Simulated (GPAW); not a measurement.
A run of GPAW 26.7.0:

The input run.py:

```python
from ase.dft.bandgap import bandgap
from ase.io import read, write
from ase.units import GPa
from gpaw import GPAW, PW

atoms = read('POSCAR')

calc = GPAW(mode=PW(600),
            xc='PBE',
            kpts={'size': (8, 8, 8), 'gamma': True},
            occupations={'name': 'fermi-dirac', 'width': 0.05},
            nbands=18,
            convergence={'density': 1e-05, 'energy': 1e-05},
            maxiter=150,
            txt='gpaw.txt')
atoms.calc = calc
energy = atoms.get_potential_energy()
forces = atoms.get_forces()
stress = atoms.get_stress()
calc.write('gs.gpw')
write('result.traj', atoms)
print(f'Energy: {energy:.6f} eV')
print('Forces (eV/A):')
print(forces.round(4))
print('Stress (GPa):', (stress / GPa).round(3))
print('Fermi level:', round(calc.get_fermi_level(), 4), 'eV')
print(f'Gap: {bandgap(calc)[0]:.4f} eV, direct: {bandgap(calc, direct=True)[0]:.4f} eV')
```

The input POSCAR:

```
HgSe
1.0
    0.0000000000      2.9046120000      2.9046120000
    2.9046120000      0.0000000000      2.9046120000
    2.9046120000      2.9046120000      0.0000000000
Hg Se
1 1
Direct
    0.0000000000      0.0000000000      0.0000000000
    0.5000000000      0.5000000000      0.5000000000
```

Potentials or basis: GPAW PAW data sets (gpaw-data 1.2.1), pw.

Launch:

```bash
$ OMP_NUM_THREADS=1 python run.py
```

Hardware: 1 thread of Arm Neoverse V2 (shared host).

Task: How long does it take, and how much memory?

Result: Run time: 14 s on 1 thread of Arm Neoverse V2, on a shared host, peak memory 0.16 GiB. Counts: scf iterations 9, plane waves 1660, bands 18, k points 29.
